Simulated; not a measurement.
Crystal: Bi2Pd (Urvantsevite).

```
CELL_PARAMETERS angstrom
-1.68100 1.68100 6.49150
1.68100 -1.68100 6.49150
1.68100 1.68100 -6.49150
ATOMIC_POSITIONS crystal
Bi 0.63700 0.63700 0.00000
Bi 0.36300 0.36300 0.00000
Pd 0.00000 0.00000 0.00000
```

Base run:

```yaml
Program: an electronic-structure code
Functional: PBEsol
Potentials_or_basis: all-electron LAPW, scalar-relativistic
Cutoff: 211 eV (chosen from the basis error)
Basis_error_allowed: 0.002 eV/atom
k_mesh: 11 × 11 × 11
Occupations: fermi-dirac, width 0.05 eV
Spin: no spin polarisation
```

Its results: pressure -1.3 GPa; largest force 0.116 eV/Å.

Q: After a change of settings the same cell gave: pressure -3.6 GPa; largest force 0.284 eV/Å. Which change was it?
A. functional from PBEsol to LDA
B. basis error allowed from 0.002 eV/atom to 0.001 eV/atom
C. functional from PBEsol to r2SCAN

A: A.

LDA binds more tightly than PBEsol, so the same cell stands under less pressure.

Wall times with 3 atoms in the input: PBEsol single point, 58 s; LDA band structure, 62 s; PBEsol band structure, 68 s; r2SCAN band structure, 74 s. They ran on 2 threads of Arm Neoverse V1 or Arm Neoverse V2. This isn't a like-for-like benchmark. The hosts were shared, and the program was a development build.
